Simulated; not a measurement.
The system is P2W.

```
CELL_PARAMETERS angstrom
4.25000 -1.58400 0.00000
4.25000 1.58400 0.00000
-3.66134 0.00000 6.50659
ATOMIC_POSITIONS crystal
W 0.15820 0.15820 0.70650
W 0.84180 0.84180 0.29350
P 0.40120 0.40120 0.60320
P 0.59880 0.59880 0.39680
P 0.86200 0.86200 0.97590
P 0.13800 0.13800 0.02410
```

Base run:

* Program: an electronic-structure code
* Functional: LDA
* Potentials or basis: built-in PAW
* Cutoff: 420 eV (not typed: the program's choice for these potentials)
* k mesh: 9 × 9 × 4
* Occupations: fermi-dirac, width 0.05 eV
* Spin: no spin polarisation

Its results: band gap on the k mesh none (metal or under the smearing width); pressure -5.6 GPa; largest force 0.179 eV/Å.

Problem. The run is repeated on the same cell with these changes: functional from LDA to PBEsol; spin from no spin polarisation to spin-orbit coupling, no magnetisation; potential files from those of the base run to others of the same set. What comes out?

Solution. Band gap on the k mesh none (metal or under the smearing width); pressure -2.5 GPa; largest force 0.152 eV/Å.

Several settings changed at once, so the effect can't be laid on one alone.

Caveats: the PAW data sets come from PBE, with cores solved anew for the run's functional, which leaves a small shift of forces and pressure; spin-orbit coupling is left out, which moves the levels of the heavy elements (some runs).

Wall times with 6 atoms in the input: LDA band structure, 12 s; PBEsol band structure with spin-orbit coupling, 2.1 min. They ran on 2 threads of Arm Neoverse V2. Launch command: `dft run input.yaml --threads 2 --pin off --max-ram 5632MiB --backend cpu --events-out ev --progress --plain --runs-dir out`. This isn't a like-for-like benchmark. The hosts were shared, and the program was a development build.
